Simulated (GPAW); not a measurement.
# SnSe2 (P-3m1) in GPAW: further runs

The runs below take SnSe2 through single point, eps q, RPA correlation energy, wannier90, with GLLB-SC, PBE, TPSS.

Program: GPAW 26.7.0. These are calculated values, not measurements. Logs are shortened: lines on timing, memory, paths and dates and some standing lists are left out, and cuts for length are marked. The log counts tension as positive stress, the text compression.

### Step 1. Starting point

It takes space group P-3m1 (No. 164, trigonal). The conventional cell has a = 3.811 Å, b = 3.811 Å, c = 6.136 Å, α = 90.00°, β = 90.00°, γ = 120.00°. Around Sn (site symmetry -3m) lie 6 Se at 2.68 Å. Se (site symmetry 3m) has 3 Sn at 2.68 Å as nearest neighbours.

### Step 2. Single point, GLLB-SC (volume scaled by 1.04)

File run.py:

```python
from ase import Atoms
from ase.dft.bandgap import bandgap
from ase.io import write
from gpaw import GPAW, PW

atoms = Atoms(['Sn', 'Se', 'Se'],
              cell=[[3.861150488, 0.0, 0.0],
                    [-1.930575244, 3.3438544104, 0.0],
                    [0.0, 0.0, 6.2167461018]],
              scaled_positions=[[0.0, 0.0, 0.0],
                                [0.6666666667, 0.3333333333, 0.751],
                                [0.3333333333, 0.6666666667, 0.249]],
              pbc=True)

calc = GPAW(mode=PW(500),
            xc='GLLBSC',
            kpts={'size': (7, 7, 4), 'gamma': True},
            occupations={'name': 'fermi-dirac', 'width': 0.01},
            nbands=24,
            convergence={'density': 1e-05, 'energy': 1e-05},
            maxiter=150,
            txt='gpaw.txt')
atoms.calc = calc
energy = atoms.get_potential_energy()
calc.write('gs.gpw')
write('result.traj', atoms)
print('Fermi level:', round(calc.get_fermi_level(), 4), 'eV')
print(f'Gap: {bandgap(calc)[0]:.4f} eV, direct: {bandgap(calc, direct=True)[0]:.4f} eV')
```

Potentials or basis: the program's PAW data sets (release 1.2.1) made for this functional, pw.

The run is started by

```
$ OMP_NUM_THREADS=1 python run.py
```

gpaw.txt:

```text
___ ___ ___ _ _ _
 |   |   |_  | | | |
 | | | | | . | | | |
 |__ |  _|___|_____|  26.7.0
 |___|_|

Input parameters:
  convergence: {density: 1e-05,
                energy: 1e-05}
  kpts: {gamma: True,
         size: (7, 7, 4)}
  maxiter: 150
  mode: {ecut: 500.0,
         name: pw}
  nbands: 24
  occupations: {name: fermi-dirac,
                width: 0.01}
  xc: GLLBSC

System changes: positions, numbers, cell, pbc, initial_charges, initial_magmoms

Initialize ...

species:
  Sn:
    name:    Tin
    Z:       50.0
    valence: 14
    core:    36
    charge:  0.0  # [|e|]
    compensation charges:
      type: gauss
      rc: 0.38  # [Å]
      lmax: 2
    cutoffs:
      filter: 2.23  # [Å]
      core: 2.35  # [Å]
    projectors
    | kind |    occ | energy [eV] | rcut [Å] |
    |------|--------|-------------|----------|
    |   5s |  2.000 |     -11.581 |    1.201 |
    |   5p |  2.000 |      -5.035 |    1.270 |
    |   4d | 10.000 |     -27.256 |    1.185 |
    |    s |        |      15.630 |    1.201 |
    |    p |        |      22.176 |    1.270 |
    |    d |        |      -0.045 |    1.185 |

    Using partial waves for Sn as LCAO basis

  Se:
    name:    Selenium
    Z:       34.0
    valence: 6
    core:    28
    charge:  0.0  # [|e|]
    compensation charges:
      type: gauss
      rc: 0.27  # [Å]
      lmax: 2
    cutoffs:
      filter: 1.77  # [Å]
      core: 2.61  # [Å]
    projectors
    | kind |    occ | energy [eV] | rcut [Å] |
    |------|--------|-------------|----------|
    |   4s |  2.000 |     -19.929 |    0.847 |
    |   4p |  4.000 |      -9.440 |    1.005 |
    |    s |        |       7.282 |    0.847 |
    |    p |        |      17.771 |    1.005 |
    |    d |        |       0.000 |    0.847 |

    Using partial waves for Se as LCAO basis

Reference energy: -300051.150246  # eV

Spin-paired calculation

Convergence criteria:
 Maximum [total energy] change in last 3 cyles: 1e-05 eV / valence electron
 Maximum integral of absolute [dens]ity change: 1e-05 electrons / valence electron
 Maximum integral of absolute [eigenst]ate change: 4e-08 eV^2 / valence electron
 Maximum number of scf [iter]ations: 150
 (Square brackets indicate name in SCF output, whereas a 'c' in
 the SCF output indicates the quantity has converged.)

Symmetries present (total): 12

  ( 1  1  0)  ( 1  1  0)  ( 1  0  0)  ( 1  0  0)  ( 0  1  0)  ( 0  1  0)
  ( 0 -1  0)  (-1  0  0)  ( 0  1  0)  (-1 -1  0)  ( 1  0  0)  (-1 -1  0)
  ( 0  0  1)  ( 0  0 -1)  ( 0  0  1)  ( 0  0 -1)  ( 0  0 -1)  ( 0  0  1)

  ( 0 -1  0)  ( 0 -1  0)  (-1  0  0)  (-1  0  0)  (-1 -1  0)  (-1 -1  0)
  ( 1  1  0)  (-1  0  0)  ( 1  1  0)  ( 0 -1  0)  ( 1  0  0)  ( 0  1  0)
  ( 0  0 -1)  ( 0  0  1)  ( 0  0  1)  ( 0  0 -1)  ( 0  0  1)  ( 0  0 -1)

196 k-points: 7 x 7 x 4 Monkhorst-Pack grid + [0.000000,0.000000,1/8]
28 k-points in the irreducible part of the Brillouin zone
       k-points in crystal coordinates                weights
   0:     0.00000000    0.00000000    0.00000000          1/196
   1:     0.00000000    0.00000000    0.25000000          2/196
   2:     0.00000000    0.00000000    0.50000000          1/196
   3:     0.14285714    0.00000000   -0.25000000          6/196
   4:     0.14285714    0.00000000    0.00000000          6/196
   5:     0.14285714    0.00000000    0.25000000          6/196
   6:     0.14285714    0.00000000    0.50000000          6/196
   7:     0.28571429   -0.14285714    0.00000000          6/196
   8:     0.28571429   -0.14285714    0.25000000         12/196
   9:     0.28571429   -0.14285714    0.50000000          6/196
          ...
  27:     0.42857143    0.42857143    0.50000000          6/196

Wave functions: Plane wave expansion
  Cutoff energy: 500.000 eV
  Number of coefficients (min, max): 2009, 2054
  Pulay-stress correction: 0.000000 eV/Ang^3 (de/decut=0.000000)
  Using FFTW library
  ScaLapack parameters: grid=1x1, blocksize=None
  Wavefunction extrapolation:
    Improved wavefunction reuse through dual PAW basis

Occupation numbers: Fermi-Dirac:
  width: 0.0100  # eV

Eigensolver
   Davidson(niter=2)

Densities:
  Coarse grid: 20*20*35 grid
  Fine grid: 40*40*70 grid
  Total Charge: 0.000000

Density mixing:
  Method: separate
  Backend: msr1
  Linear mixing parameter: 0.05
  old densities: 10
  Width of damping distribution: 1.1
  Damping of long wavelength oscillations: 20

Hamiltonian:
  XC and Coulomb potentials evaluated on a 40*40*70 grid
  Using the GLLBSC Exchange-Correlation functional
  External potential:
    NoExternalPotential

XC parameters: GLLBSC functional being used consists of
  -----------------------------------------------------------------------
  | Weight | Module     | Description                                   |
  -----------------------------------------------------------------------
  |  1.000 | SCREENING  | GGA_X_PBE_SOL with 2 nearest neighbor stencil |
  |  1.000 | RESPONSE   | eps=0.0500 eV                                 |
  |  1.000 | XC         | GGA_C_PBE_SOL with 2 nearest neighbor stencil |
  -----------------------------------------------------------------------

Number of atoms: 3
Number of atomic orbitals: 17
Number of bands in calculation: 24
Number of valence electrons: 26
Bands to converge: occupied

... initialized

Initializing position-dependent things.

Density initialized from atomic densities
Creating initial wave functions:
  17 bands from LCAO basis set
  7 bands from random numbers

             Se

         Se

       Sn

Atomic positions and initial magnetic moments

Positions:
   0 Sn     0.000000    0.000000    0.000000    ( 0.0000,  0.0000,  0.0000)
   1 Se     1.930575    1.114618    4.668776    ( 0.0000,  0.0000,  0.0000)
   2 Se    -0.000000    2.229236    1.547970    ( 0.0000,  0.0000,  0.0000)

Unit cell:
           periodic     x           y           z      points  spacing
  1. axis:    yes    3.861150    0.000000    0.000000    20     0.1672
  2. axis:    yes   -1.930575    3.343854    0.000000    20     0.1672
  3. axis:    yes    0.000000    0.000000    6.216746    35     0.1776

  Lengths:   3.861150   3.861150   6.216746
  Angles:   90.000000  90.000000 120.000000

Effective grid spacing dv^(1/3) = 0.1790

iter:   1   -14.405108
iter:   2   -14.387876   -1.26  -1.12
iter:   3   -13.497690   -1.49  -1.09
iter:   4   -13.283349   -2.45  -1.21
iter:   5   -13.139330   -2.21  -1.24
iter:   6   -13.039711   -3.44  -1.69
iter:   7   -13.008646   -4.39  -1.89
iter:   8   -13.028750   -3.08  -1.84
iter:   9   -13.027303   -4.62  -3.25
iter:  10   -13.023912   -5.49  -3.21
iter:  11   -13.023146   -5.54  -3.35
iter:  12   -13.022109   -6.61  -3.67
iter:  13   -13.020809   -7.14  -4.13
iter:  14   -13.021037   -8.48c -4.86
iter:  15   -13.020993c  -9.40c -5.34c

Converged after 15 iterations.

Dipole moment: (-0.000000, -0.000000, -0.000000) |e|*Ang

Energy contributions relative to reference atoms: (reference = -300051.150246)

Kinetic:        +71.437197
Potential:      -66.358430
External:        +0.000000
XC:             -18.530868
Entropy (-ST):   -0.000000
Local:           +0.431108
SIC:             +0.000000
--------------------------
Free energy:    -13.020993
Extrapolated:   -13.020993

GLLBSC response reference energy: 3.38033 eV (from HOMO)

Showing only first 2 kpts
 Kpt  Band  Eigenvalues  Occupancy
  0    11      3.03670    2.00000
  0    12      3.38032    2.00000
  0    13      4.64985    0.00000
  0    14      6.69133    0.00000

  1    11      3.11582    2.00000
  1    12      3.11582    2.00000
  1    13      5.41920    0.00000
  1    14      6.69545    0.00000

Fermi level: 4.06022

Gap: 1.020 eV
Transition (v -> c):
  (s=0, k=0, n=12, [0.00, 0.00, 0.00]) -> (s=0, k=18, n=13, [0.43, 0.00, -0.25])
Direct/indirect transitions are different
Direct gap: 1.270 eV
Transition at: (s=0, k=0, n=12, [0.00, 0.00, 0.00])
Writing to gs.gpw (mode='')
```

It took 30 s on 1 thread of Arm Neoverse V1, shared host; peak memory 0.18 GiB.

Results:

- Band gap on the k mesh, Kohn-Sham part alone: 1.02 eV, indirect (least direct gap 1.27 eV)

Caveat: a model potential gives levels but no total energy; spin-orbit coupling is left out, which moves the levels of the heavy elements; an odd mesh through Γ misses points on the zone boundary, where band edges often lie.

[end of part 1 of 3]
